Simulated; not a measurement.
# SnP3: a relaxation, part 2 of 3

Aim: relax the cell and atoms of SnP3.

DFT PBE, scalar-relativistic, plane waves, PAW. Earlier steps stand in the parts before.

### 3 Relaxing cell and atoms

Edit input.yaml of step 2 so:

```diff
@@ -17,3 +17,3 @@
 kpoints:
-  mp_grid: { grid: [3, 3, 3] }
+  mp_grid: { grid: [6, 6, 6] }
 hamiltonian:
@@ -26 +26,6 @@
   eigenvalues: true
+relax:
+  adjacent_minimum: "off"
+  f_tol: 0.005
+  max_steps: 80
+  cell: { stress_tol: 0.05 }
```

Run with:

```
> dft run input.yaml --threads 4 --pin off --max-ram 9216MiB --backend cpu --events-out ev --progress --plain --runs-dir out
```

Log:

```text
Warning: RAYON_NUM_THREADS=4 ignored (pool sized by the plan → 4); use --threads N
Engine: dft, aarch64-unknown-linux-gnu
Pseudopotentials: kind: paw
Pseudopotential: Sn, paw, valence charge 14, recommended cutoff 420 eV (normal), Sn.paw
Pseudopotential: P, paw, valence charge 5, recommended cutoff 420 eV (normal), P.paw
Functional definition: PBE
  parameter kappa = 0.804
  parameter beta = 0.06672455060314922
  exchange = pbe_x(kappa = kappa, mu = beta*pi^2/3)
  correlation = pbe_c(beta = beta)
Crystal: 8 atoms, lattice volume = 165.216 Å³
Basis set: ecut = 420 eV, 3245 PW (Γ), exchange–correlation on 80×80×80 points (8 copies of the dense FFT grid, shifted against one another)
Bands: 37, of which v1, the nominal top of the filled ones, is band 29 counted from 1 (28 counted from 0)
Symmetry: 12 space group operations
Space group: R-3m (ITA 166), of the structure as read, at distance tolerance 5.5e-5 Å
k-points: 32 of 216
Non-local potential: Sn, projectors of the file, l = 0: 2, l = 1: 2, l = 2: 2, l = 3: 2
Non-local potential: P, projectors of the file, l = 0: 2, l = 1: 2, l = 2: 2
PAW form: soft (Blöchl's): semilocal exchange-correlation on the pseudo side does not see the compensation charge
PAW one-centre angular grid: Sn, 590 points (default); XC on 64 Gauss nodes
PAW one-centre angular grid: P, 110 points (default); XC on 64 Gauss nodes
Initial density: superposition of atomic densities (neutral atoms: chi_scale 0, normalization atom), corrected by the library's trained network
Initial wavefunctions: pseudopotential atomic-orbital guess
Functional: x = pbe(κ = 0.804, μ = 0.2195149727645171), c = pbe(β = 0.06672455060314922)
SCF iter   1: F=—  HF=-16582.740131 eV  |F-HF|=—  |Δ(HF+E_count)|=         —  Δρ=2.17e-3  dr2=7.56e-3  ethr=1.77e-3  ⟨swp⟩=9.7  Hψ=6532  notcnv=0
preconditioner: auto → Kerker (q_TF=auto, 2.292 Å⁻¹)  [metal: Δε(μ)=0.029 eV  Ē_g=13.821 eV  σ=0.100 eV  W_gap=0.16  n_scr=26 (ndim 8)  ℏωp=22.0 eV  f_vac=0.001  D(μ)=2.60/eV (n_scr^D=12)]
SCF iter   2: F=—  HF=-16582.737663 eV  |F-HF|=—  |Δ(HF+E_count)|=   2.47e-3  Δρ=1.26e-3  dr2=2.03e-3  ethr=1.30e-5  ⟨swp⟩=2.3  Hψ=2390  notcnv=0  defer=2
SCF iter   3: F=—  HF=-16582.738092 eV  |F-HF|=—  |Δ(HF+E_count)|=   4.29e-4  Δρ=4.88e-4  dr2=4.65e-4  ethr=3.51e-6  ⟨swp⟩=2.1  Hψ=2001  notcnv=0  defer=2
SCF iter   4: F=—  HF=-16582.738098 eV  |F-HF|=—  |Δ(HF+E_count)|=   6.09e-6  Δρ=2.16e-4  dr2=8.63e-5  ethr=8.01e-7  ⟨swp⟩=2.9  Hψ=2097  notcnv=0  defer=2
SCF iter   5: F=—  HF=-16582.738074 eV  |F-HF|=—  |Δ(HF+E_count)|=   2.35e-5  Δρ=4.35e-5  dr2=4.39e-6  ethr=1.49e-7  ⟨swp⟩=2.0  Hψ=2045  notcnv=0  defer=2
SCF iter   6: F=—  HF=-16582.738077 eV  |F-HF|=—  |Δ(HF+E_count)|=   2.71e-6  Δρ=2.01e-5  dr2=6.68e-7  ethr=7.57e-9  ⟨swp⟩=2.0  Hψ=1730  notcnv=0  defer=2
SCF iter   7: F=-16582.738077 eV  HF=-16582.738077 eV  |F-HF|=2.29e-8  |Δ(HF+E_count)|=   2.48e-8  Δρ=5.20e-6  dr2=5.79e-8  ethr=1.72e-10  ⟨swp⟩=10.6  Hψ=6738  notcnv=0
SCF 1 converged in 7 iterations: F = -16582.738077 eV  dr2 = 5.79e-8
relax step   1: F+E_penalty+E_count = -16582.73807713 eV  Δ(F+E_penalty+E_count) = +0.000e0 eV  max|allowed force component| = 1.691e-1 eV/Å  Δτ_max = 0.0000 Å  P = +2.657 GPa  Ω = 165.216 Å³  (7 SCF iters, dr2 threshold 1.00e-7 eV, accepted)
Crystal: 8 atoms, lattice volume = 176.884 Å³
Basis set: ecut = 420 eV, 3463 PW (Γ), exchange–correlation on 80×80×80 points (8 copies of the dense FFT grid, shifted against one another)
Initial density: handed on by an earlier stage of this run
Initial wavefunctions: those handed on with the density
iter 1 solved again at ethr=1.79e-5 eV; its pass at ethr=3.10e-3 eV (dr2=1.04e-2 eV) is discarded
SCF iter   1: F=—  HF=-16582.775882 eV  |F-HF|=—  |Δ(HF+E_count)|=         —  Δρ=2.67e-3  dr2=1.00e-2  ethr=1.79e-5  ⟨swp⟩=3.7  Hψ=8235  notcnv=0
preconditioner: auto → Kerker (q_TF=auto, 2.266 Å⁻¹)  [metal: Δε(μ)=0.038 eV  Ē_g=8.257 eV  σ=0.100 eV  W_gap=0.21  n_scr=32 (ndim 8)  ℏωp=17.2 eV  f_vac=0.004  D(μ)=2.52/eV (n_scr^D=12)]
SCF iter   2: F=—  HF=-16582.775961 eV  |F-HF|=—  |Δ(HF+E_count)|=   7.93e-5  Δρ=1.65e-3  dr2=4.18e-3  ethr=1.73e-5  ⟨swp⟩=1.0  Hψ=1185  notcnv=0
SCF iter   3: F=—  HF=-16582.776662 eV  |F-HF|=—  |Δ(HF+E_count)|=   7.00e-4  Δρ=2.46e-4  dr2=1.68e-4  ethr=7.21e-6  ⟨swp⟩=2.8  Hψ=1855  notcnv=0
SCF iter   4: F=—  HF=-16582.776755 eV  |F-HF|=—  |Δ(HF+E_count)|=   9.33e-5  Δρ=8.90e-5  dr2=2.83e-5  ethr=2.89e-7  ⟨swp⟩=2.6  Hψ=2091  notcnv=0
SCF iter   5: F=—  HF=-16582.776772 eV  |F-HF|=—  |Δ(HF+E_count)|=   1.71e-5  Δρ=2.67e-5  dr2=3.43e-6  ethr=4.87e-8  ⟨swp⟩=2.0  Hψ=2074  notcnv=0
SCF iter   6: F=-16582.776774 eV  HF=-16582.776774 eV  |F-HF|=8.18e-8  |Δ(HF+E_count)|=   1.87e-6  Δρ=9.02e-6  dr2=4.77e-7  ethr=1.38e-9  ⟨swp⟩=9.4  Hψ=5777  notcnv=0
SCF 2 converged in 6 iterations: F = -16582.776774 eV  dr2 = 4.77e-7
relax step   2: F+E_penalty+E_count = -16582.77677400 eV  Δ(F+E_penalty+E_count) = -3.870e-2 eV  max|allowed force component| = 7.062e-2 eV/Å  Δτ_max = 0.0287 Å  P = -0.806 GPa  Ω = 176.884 Å³  energy of the carried Pulay correction = -2.292e-3 eV  (6 SCF iters, dr2 threshold 8.00e-7 eV, accepted)
Crystal: 8 atoms, lattice volume = 173.444 Å³
Basis set: ecut = 420 eV, 3421 PW (Γ), exchange–correlation on 80×80×80 points (8 copies of the dense FFT grid, shifted against one another)
iter 1 solved again at ethr=3.75e-6 eV; its pass at ethr=3.10e-3 eV (dr2=2.17e-3 eV) is discarded
SCF iter   1: F=—  HF=-16582.793740 eV  |F-HF|=—  |Δ(HF+E_count)|=         —  Δρ=1.36e-3  dr2=2.21e-3  ethr=3.75e-6  ⟨swp⟩=2.4  Hψ=7652  notcnv=0
preconditioner: auto → Kerker (q_TF=auto, 2.273 Å⁻¹)  [metal: Δε(μ)=0.070 eV  Ē_g=8.311 eV  σ=0.100 eV  W_gap=0.36  n_scr=32 (ndim 8)  ℏωp=17.4 eV  f_vac=0.002  D(μ)=2.39/eV (n_scr^D=12)]
SCF iter   2: F=—  HF=-16582.793529 eV  |F-HF|=—  |Δ(HF+E_count)|=   2.11e-4  Δρ=8.02e-4  dr2=9.78e-4  ethr=3.75e-6  ⟨swp⟩=1.0  Hψ=1185  notcnv=0
SCF iter   3: F=—  HF=-16582.793429 eV  |F-HF|=—  |Δ(HF+E_count)|=   1.00e-4  Δρ=1.14e-4  dr2=4.98e-5  ethr=1.69e-6  ⟨swp⟩=2.2  Hψ=1640  notcnv=0
SCF iter   4: F=—  HF=-16582.793406 eV  |F-HF|=—  |Δ(HF+E_count)|=   2.34e-5  Δρ=4.31e-5  dr2=7.70e-6  ethr=8.59e-8  ⟨swp⟩=2.4  Hψ=1956  notcnv=0
SCF iter   5: F=—  HF=-16582.793408 eV  |F-HF|=—  |Δ(HF+E_count)|=   1.94e-6  Δρ=1.64e-5  dr2=9.81e-7  ethr=1.33e-8  ⟨swp⟩=2.3  Hψ=2043  notcnv=0
SCF iter   6: F=-16582.793408 eV  HF=-16582.793408 eV  |F-HF|=6.97e-8  |Δ(HF+E_count)|=   5.13e-7  Δρ=6.19e-6  dr2=1.44e-7  ethr=1.38e-9  ⟨swp⟩=8.0  Hψ=5314  notcnv=0
SCF 3 converged in 6 iterations: F = -16582.793408 eV  dr2 = 1.44e-7
relax step   3: F+E_penalty+E_count = -16582.79340816 eV  Δ(F+E_penalty+E_count) = -1.663e-2 eV  max|allowed force component| = 6.494e-2 eV/Å  Δτ_max = 0.0366 Å  P = -0.019 GPa  Ω = 173.444 Å³  energy of the carried Pulay correction = -1.632e-3 eV  (6 SCF iters, dr2 threshold 8.00e-7 eV, accepted)
Crystal: 8 atoms, lattice volume = 173.060 Å³
iter 1 solved again at ethr=2.60e-7 eV; its pass at ethr=3.10e-3 eV (dr2=1.51e-4 eV) is discarded
SCF iter   1: F=—  HF=-16582.794541 eV  |F-HF|=—  |Δ(HF+E_count)|=         —  Δρ=2.93e-4  dr2=1.63e-4  ethr=2.60e-7  ⟨swp⟩=3.2  Hψ=6498  notcnv=0
preconditioner: auto → Kerker (q_TF=auto, 2.274 Å⁻¹)  [metal: Δε(μ)=0.072 eV  Ē_g=8.316 eV  σ=0.100 eV  W_gap=0.36  n_scr=32 (ndim 8)  ℏωp=17.4 eV  f_vac=0.002  D(μ)=2.38/eV (n_scr^D=12)]
SCF iter   2: F=—  HF=-16582.794493 eV  |F-HF|=—  |Δ(HF+E_count)|=   4.81e-5  Δρ=1.71e-4  dr2=6.26e-5  ethr=2.60e-7  ⟨swp⟩=1.0  Hψ=1184  notcnv=0
SCF iter   3: F=—  HF=-16582.794484 eV  |F-HF|=—  |Δ(HF+E_count)|=   9.10e-6  Δρ=2.88e-5  dr2=3.29e-6  ethr=1.08e-7  ⟨swp⟩=2.1  Hψ=1655  notcnv=0
SCF iter   4: F=—  HF=-16582.794484 eV  |F-HF|=—  |Δ(HF+E_count)|=   2.42e-7  Δρ=1.13e-5  dr2=5.84e-7  ethr=5.67e-9  ⟨swp⟩=2.2  Hψ=1724  notcnv=0
SCF iter   5: F=-16582.794484 eV  HF=-16582.794484 eV  |F-HF|=1.91e-8  |Δ(HF+E_count)|=   1.27e-7  Δρ=4.02e-6  dr2=5.45e-8  ethr=4.54e-10  ⟨swp⟩=8.5  Hψ=5873  notcnv=0
SCF 4 converged in 5 iterations: F = -16582.794484 eV  dr2 = 5.45e-8
relax step   4: F+E_penalty+E_count = -16582.79448437 eV  Δ(F+E_penalty+E_count) = -1.076e-3 eV  max|allowed force component| = 1.283e-2 eV/Å  Δτ_max = 0.0055 Å  P = +0.047 GPa  Ω = 173.060 Å³  energy of the carried Pulay correction = -1.558e-3 eV  (5 SCF iters, dr2 threshold 2.64e-7 eV, accepted)
Crystal: 8 atoms, lattice volume = 173.114 Å³
iter 1 solved again at ethr=1.90e-8 eV; its pass at ethr=3.10e-3 eV (dr2=1.10e-5 eV) is discarded
SCF iter   1: F=—  HF=-16582.794583 eV  |F-HF|=—  |Δ(HF+E_count)|=         —  Δρ=6.38e-5  dr2=1.29e-5  ethr=1.90e-8  ⟨swp⟩=3.2  Hψ=6412  notcnv=0
preconditioner: auto → Kerker (q_TF=auto, 2.274 Å⁻¹)  [metal: Δε(μ)=0.076 eV  Ē_g=8.315 eV  σ=0.100 eV  W_gap=0.38  n_scr=32 (ndim 8)  ℏωp=17.4 eV  f_vac=0.002  D(μ)=2.36/eV (n_scr^D=12)]
SCF iter   2: F=—  HF=-16582.794554 eV  |F-HF|=—  |Δ(HF+E_count)|=   2.88e-5  Δρ=3.53e-5  dr2=4.08e-6  ethr=1.90e-8  ⟨swp⟩=1.7  Hψ=1460  notcnv=0
SCF iter   3: F=—  HF=-16582.794554 eV  |F-HF|=—  |Δ(HF+E_count)|=   6.97e-7  Δρ=5.48e-6  dr2=6.69e-8  ethr=7.04e-9  ⟨swp⟩=2.0  Hψ=1586  notcnv=0
SCF iter   4: F=-16582.794554 eV  HF=-16582.794554 eV  |F-HF|=1.57e-9  |Δ(HF+E_count)|=   1.36e-8  Δρ=1.99e-6  dr2=8.23e-9  ethr=3.19e-11  ⟨swp⟩=8.0  Hψ=5799  notcnv=0
SCF 5 converged in 4 iterations: F = -16582.794554 eV  dr2 = 8.23e-9
relax step   5: F+E_penalty+E_count = -16582.79455354 eV  Δ(F+E_penalty+E_count) = -6.917e-5 eV  max|allowed force component| = 5.583e-3 eV/Å  Δτ_max = 0.0011 Å  P = +0.018 GPa  Ω = 173.114 Å³  energy of the carried Pulay correction = -1.568e-3 eV  (4 SCF iters, dr2 threshold 1.85e-8 eV, accepted)
Crystal: 8 atoms, lattice volume = 173.157 Å³
iter 1 solved again at ethr=5.80e-8 eV; its pass at ethr=3.10e-3 eV (dr2=3.36e-5 eV) is discarded
SCF iter   1: F=—  HF=-16582.794526 eV  |F-HF|=—  |Δ(HF+E_count)|=         —  Δρ=1.13e-4  dr2=3.83e-5  ethr=5.80e-8  ⟨swp⟩=3.1  Hψ=6348  notcnv=0
preconditioner: auto → Kerker (q_TF=auto, 2.274 Å⁻¹)  [metal: Δε(μ)=0.081 eV  Ē_g=8.310 eV  σ=0.100 eV  W_gap=0.40  n_scr=32 (ndim 8)  ℏωp=17.4 eV  f_vac=0.002  D(μ)=2.35/eV (n_scr^D=12)]
SCF iter   2: F=—  HF=-16582.794498 eV  |F-HF|=—  |Δ(HF+E_count)|=   2.76e-5  Δρ=6.44e-5  dr2=1.34e-5  ethr=5.80e-8  ⟨swp⟩=1.0  Hψ=1196  notcnv=0
SCF iter   3: F=—  HF=-16582.794488 eV  |F-HF|=—  |Δ(HF+E_count)|=   1.06e-5  Δρ=1.10e-5  dr2=3.09e-7  ethr=2.30e-8  ⟨swp⟩=2.0  Hψ=1585  notcnv=0
SCF iter   4: F=—  HF=-16582.794490 eV  |F-HF|=—  |Δ(HF+E_count)|=   2.69e-6  Δρ=4.21e-6  dr2=5.93e-8  ethr=5.32e-10  ⟨swp⟩=2.5  Hψ=2047  notcnv=0
SCF iter   5: F=—  HF=-16582.794490 eV  |F-HF|=—  |Δ(HF+E_count)|=   1.26e-8  Δρ=1.24e-6  dr2=5.61e-9  ethr=1.02e-10  ⟨swp⟩=2.4  Hψ=1999  notcnv=0
SCF iter   6: F=-16582.794490 eV  HF=-16582.794490 eV  |F-HF|=2.69e-10  |Δ(HF+E_count)|=   3.04e-9  Δρ=3.53e-7  dr2=3.63e-10  ethr=3.36e-12  ⟨swp⟩=7.6  Hψ=5237  notcnv=0
SCF 6 converged in 6 iterations: F = -16582.794490 eV  dr2 = 3.63e-10
relax step   6: F+E_penalty+E_count = -16582.79449031 eV  Δ(F+E_penalty+E_count) = +6.323e-5 eV  max|allowed force component| = 1.960e-2 eV/Å  Δτ_max = 0.0015 Å  P = -0.049 GPa  Ω = 173.157 Å³  energy of the carried Pulay correction = -1.577e-3 eV  (6 SCF iters, dr2 threshold 1.95e-9 eV, rejected (line search))
Crystal: 8 atoms, lattice volume = 173.130 Å³
iter 1 solved again at ethr=2.46e-8 eV; its pass at ethr=3.10e-3 eV (dr2=1.43e-5 eV) is discarded
SCF iter   1: F=—  HF=-16582.794600 eV  |F-HF|=—  |Δ(HF+E_count)|=         —  Δρ=7.83e-5  dr2=1.61e-5  ethr=2.46e-8  ⟨swp⟩=3.1  Hψ=6335  notcnv=0
preconditioner: auto → Kerker (q_TF=auto, 2.274 Å⁻¹)  [metal: Δε(μ)=0.078 eV  Ē_g=8.314 eV  σ=0.100 eV  W_gap=0.39  n_scr=32 (ndim 8)  ℏωp=17.4 eV  f_vac=0.002  D(μ)=2.36/eV (n_scr^D=12)]
SCF iter   2: F=—  HF=-16582.794571 eV  |F-HF|=—  |Δ(HF+E_count)|=   2.82e-5  Δρ=4.55e-5  dr2=5.69e-6  ethr=2.46e-8  ⟨swp⟩=1.1  Hψ=1210  notcnv=0
SCF iter   3: F=—  HF=-16582.794566 eV  |F-HF|=—  |Δ(HF+E_count)|=   4.96e-6  Δρ=7.64e-6  dr2=1.81e-7  ethr=9.81e-9  ⟨swp⟩=2.0  Hψ=1577  notcnv=0
SCF iter   4: F=—  HF=-16582.794568 eV  |F-HF|=—  |Δ(HF+E_count)|=   1.49e-6  Δρ=3.12e-6  dr2=3.03e-8  ethr=3.12e-10  ⟨swp⟩=2.9  Hψ=2283  notcnv=0
SCF iter   5: F=—  HF=-16582.794568 eV  |F-HF|=—  |Δ(HF+E_count)|=   5.80e-9  Δρ=9.87e-7  dr2=3.46e-9  ethr=5.22e-11  ⟨swp⟩=2.1  Hψ=2010  notcnv=0
SCF iter   6: F=—  HF=-16582.794568 eV  |F-HF|=—  |Δ(HF+E_count)|=   1.97e-9  Δρ=2.92e-7  dr2=2.99e-10  ethr=5.97e-12  ⟨swp⟩=2.0  Hψ=1730  notcnv=0
SCF iter   7: F=-16582.794568 eV  HF=-16582.794568 eV  |F-HF|=1.46e-11  |Δ(HF+E_count)|=  2.33e-10  Δρ=1.20e-7  dr2=5.49e-11  ethr=1.00e-12  ⟨swp⟩=7.5  Hψ=5419  notcnv=0
SCF 7 converged in 7 iterations: F = -16582.794568 eV  dr2 = 5.49e-11
relax step   7: F+E_penalty+E_count = -16582.79456798 eV  Δ(F+E_penalty+E_count) = -1.443e-5 eV  max|allowed force component| = 5.891e-4 eV/Å  Δτ_max = 0.0010 Å  P = +0.000 GPa  Ω = 173.130 Å³  energy of the carried Pulay correction = -1.572e-3 eV  (7 SCF iters, accepted)
Initial wavefunctions: pseudopotential atomic-orbital guess (no wavefunctions were taken with the density)
iter 1 solved again at ethr=9.52e-7 eV; its pass at ethr=3.10e-3 eV (dr2=5.52e-4 eV) is discarded
SCF iter   1: F=—  HF=-16582.796542 eV  |F-HF|=—  |Δ(HF+E_count)|=         —  Δρ=4.86e-5  dr2=5.20e-7  ethr=9.52e-7  ⟨swp⟩=4.1  Hψ=9521  notcnv=0
eigensolver tolerance schedule: the retry pair's looser diagonalisation over-reported the residual by 1060.43 of it (diagonalisation noise at 0.48 of the residual, at the tolerance the schedule requests for it); recorded, not acted on — ethr = c·dr2/N_el stays at c = 1.0e-1
SCF iter   2: F=—  HF=-16582.796520 eV  |F-HF|=—  |Δ(HF+E_count)|=   2.17e-5  Δρ=2.46e-5  dr2=1.34e-7  ethr=8.97e-10  ⟨swp⟩=3.8  Hψ=3036  notcnv=0
SCF iter   3: F=—  HF=-16582.796521 eV  |F-HF|=—  |Δ(HF+E_count)|=   9.24e-7  Δρ=7.19e-6  dr2=1.48e-8  ethr=2.31e-10  ⟨swp⟩=2.0  Hψ=1818  notcnv=0
SCF iter   4: F=—  HF=-16582.796521 eV  |F-HF|=—  |Δ(HF+E_count)|=   7.82e-8  Δρ=5.02e-7  dr2=2.84e-10  ethr=2.56e-11  ⟨swp⟩=2.0  Hψ=1848  notcnv=0
SCF iter   5: F=-16582.796521 eV  HF=-16582.796521 eV  |F-HF|=7.28e-12  |Δ(HF+E_count)|=  1.60e-10  Δρ=8.53e-8  dr2=3.50e-11  ethr=1.00e-12  ⟨swp⟩=9.3  Hψ=6113  notcnv=0
SCF 8 converged in 5 iterations: F = -16582.796521 eV  dr2 = 3.50e-11
relax step   8: F+E_penalty+E_count = -16582.79652117 eV  Δ(F+E_penalty+E_count) = -1.953e-3 eV  max|allowed force component| = 6.867e-4 eV/Å  Δτ_max = 0.0000 Å  P = +0.014 GPa  Ω = 173.130 Å³  stress off target by 2.83e-2 GPa  SCF on the basis re-selected at this cell (its energy is not comparable with the rows above)  (5 SCF iters)
basis re-selected at this cell: Δ(F+E_penalty+E_count) = -1.953e-3 eV, ΔP = +0.013 GPa vs the last step (what re-selecting the basis moved, of the pressure what is left beyond the Pulay correction that the steps carried, after the strain that the cell walked since its last selection, with what the two solves' SCF thresholds leave and, on support functions, any second-order correction that the steps lacked; it is no measure of the basis error at this ecutwfc). This SCF's stress stands 2.83e-2 GPa from its target on what of the cell is left free (relax.cell.stress_tol is 5.00e-2 GPa) and its largest allowed force component is 6.87e-4 eV/Å (relax.f_tol is 5.00e-3 eV/Å): within both
SCF converged after 5 iterations
Free energy (F): -16582.796521 eV
Harris-Foulkes:  -16582.796521 eV  (|F-HF|=7.28e-12)
Internal energy: -16582.784734 eV  (E = F + TS)
E sigma→0 (E₀):  -16582.790628 eV
Entropy (-TS):   -0.011787 eV (-1.473 meV/atom)
Fermi energy:    8.359313 eV
--- Per-component energies (eV) ---
  E_band       = -183.616042
  E_kinetic    = 789.679885
  E_local      = -2608.550356  (includes V_loc(G=0)·N_el)
  E_nonlocal   = 138.496506
  E_hartree    = 1402.951305
  E_xc         = -1131.859167
  E_vxc        = -553.779153  (∫ρ·V_xc dr)
  E_paw        = -11688.453319  (= ΣΔE_a)
  E_vpaw       = -755.365368  (= ΣTr[D̂ρ^β])
  E_aug_tail   = 0.000018  (compensation charges beyond the density's cutoff)
  E_ewald      = -3485.049607
  E_smearing   = -0.011787  (= −TS)
  E_closure    = 0.000000  (closes the sum)
  Σ components = -16582.796521   (vs F -16582.796521, Δ=0.00e0)
--- Forces (eV/Å), atoms counted from 1 ---
  atom   1  Sn     0.00000000    -0.00000000     0.00068671
  atom   2  Sn    -0.00000000     0.00000000    -0.00068671
  atom   3  P     -0.00011585     0.00006689     0.00018242
  atom   4  P      0.00000000    -0.00013378     0.00018242
  atom   5  P      0.00011585     0.00006689     0.00018242
  atom   6  P      0.00011585    -0.00006689    -0.00018242
  atom   7  P     -0.00011585    -0.00006689    -0.00018242
  atom   8  P     -0.00000000     0.00013378    -0.00018242
  max |Σ_I F_I| component: 6.01e-17 eV/Å
--- Stress (GPa, compression-positive) ---
        0.006152       0.000000      -0.000000
        0.000000       0.006152      -0.000000
        0.000000      -0.000000       0.028291
  P = ⅓ Tr σ = 0.0135 GPa (0.135 kbar)
--- Band table (eV; the first three rows and the last of 32) ---
  k-point 0: bands = ["-13.3965", "-13.3965", "-13.3885", "-13.3885", "-13.3681", "-13.3681", "-13.3647", "-13.3644", "-13.3611", "-13.3611", "-6.2478", "-3.8815", "-3.8815", "-0.8686", "-0.8686", "-0.8408", "0.8138", "2.8392", "2.8392", "3.5035", "3.8652", "4.0383", "4.6435", "4.6435", "5.1374", "5.1374", "5.1979", "6.5265", "6.6916", "6.6916", "9.6318", "9.6318", "10.0422", "10.4884", "11.5954", "11.5954", "13.3556"]
  k-point 1: bands = ["-13.3960", "-13.3952", "-13.3890", "-13.3881", "-13.3677", "-13.3677", "-13.3648", "-13.3645", "-13.3616", "-13.3615", "-6.1696", "-4.0427", "-3.8581", "-1.3149", "-0.9123", "-0.3526", "0.9973", "2.6653", "2.8271", "3.4198", "3.5207", "4.0760", "4.5721", "4.7872", "4.9933", "5.0848", "5.7986", "6.3964", "6.5359", "7.3156", "9.7508", "10.0818", "10.3960", "10.8329", "11.1391", "11.8196", "12.8355"]
  k-point 2: bands = ["-13.3947", "-13.3923", "-13.3902", "-13.3877", "-13.3666", "-13.3665", "-13.3649", "-13.3647", "-13.3631", "-13.3628", "-5.9725", "-4.4087", "-3.8089", "-1.4952", "-1.0082", "-0.2108", "1.5664", "2.5975", "2.7445", "3.1621", "3.2554", "3.6533", "4.1377", "4.8424", "4.9850", "5.9261", "6.0116", "6.2050", "7.2346", "8.2911", "9.9349", "10.2798", "10.8542", "10.8588", "11.6335", "11.7891", "12.4110"]
  k-point 31: bands = ["-13.3877", "-13.3877", "-13.3868", "-13.3868", "-13.3673", "-13.3654", "-13.3654", "-13.3651", "-13.3651", "-13.3642", "-5.5033", "-4.0949", "-4.0949", "-1.6816", "-1.6816", "-0.5001", "-0.4475", "-0.3096", "4.0650", "4.7042", "4.7042", "5.7799", "5.7799", "5.9333", "7.2412", "7.2412", "7.6412", "7.6412", "8.8749", "8.8749", "8.8814", "8.9028", "8.9210", "8.9210", "9.3804", "10.4959", "10.6161"]
--- Relaxed structure (7 steps of the walk, 6 accepted, 1 SCFs on fresh bases) ---
  F+E_penalty+E_count = -16582.79652117 eV   max|allowed force component| = 6.867e-4 eV/Å   (the final SCF, on the basis selected at the relaxed cell)
  cell:  # Å, volume = 173.1298 Å³
    - [3.7214991577996925, 2.1486085405446183, 3.608654741744273]
    - [-3.7214991577996925, 2.1486085405446183, 3.608654741744273]
    - [1.7321499267707276e-17, -4.2972170810892365, 3.608654741744273]
  atoms:
    - { symbol: Sn, position: [0.2536582273742548, 0.2536582273742548, 0.2536582273742548] }
    - { symbol: Sn, position: [0.746341772625745, 0.746341772625745, 0.746341772625745] }
    - { symbol: P, position: [0.7983261901032794, 0.2577636377114815, 0.7983261901032793] }
    - { symbol: P, position: [0.7983261901032793, 0.7983261901032793, 0.2577636377114816] }
    - { symbol: P, position: [0.2577636377114815, 0.7983261901032794, 0.7983261901032793] }
    - { symbol: P, position: [0.2016738098967204, 0.7422363622885184, 0.20167380989672043] }
    - { symbol: P, position: [0.7422363622885184, 0.2016738098967204, 0.20167380989672043] }
    - { symbol: P, position: [0.20167380989672049, 0.20167380989672049, 0.7422363622885183] }
```

It took 30 s on 4 threads of Arm Neoverse V1, shared host; peak memory 0.6 GiB.

The steps of the relaxation:

| step | E - E(step 1) (eV/cell) | largest force component (eV/Å) | pressure (GPa) | volume (Å³) |
| --- | --- | --- | --- | --- |
| 1 | 0.0000 | 0.1691 | 2.66 | 165.22 |
| 2 | -0.0387 | 0.0706 | -0.81 | 176.88 |
| 3 | -0.0553 | 0.0649 | -0.02 | 173.44 |
| 4 | -0.0564 | 0.0128 | 0.05 | 173.06 |
| 5 | -0.0565 | 0.0056 | 0.02 | 173.11 |
| 6 | -0.0564 | 0.0196 | -0.05 | 173.16 |
| 7 | -0.0565 | 0.0006 | 0.00 | 173.13 |
| 8 | -0.0584 | 0.0007 | 0.01 | 173.13 |

Step 1 is the start. Step 8 repeats the geometry before it on a plane-wave basis chosen anew for that cell, so its energy need not be comparable with the rows above. Step 6 was tried and not accepted.

Lengths and angles in the start's conventional setting:

|  | before | after | change |
| --- | --- | --- | --- |
| a (Å) | 7.379 | 7.443 | +0.9 % |
| b (Å) | 7.379 | 7.443 | +0.9 % |
| c (Å) | 10.513 | 10.826 | +3.0 % |
| volume (Å³/atom) | 20.65 | 21.64 | +4.8 % |
| shortest distance (Å) | 2.223 | 2.236 | +0.6 % |
| space group (0.01 Å) | R-3m | R-3m | same |

Forces and stress were held to the start's 12 operations: a distortion of lower symmetry was not tested.

(Continued in part 3 of 3.)
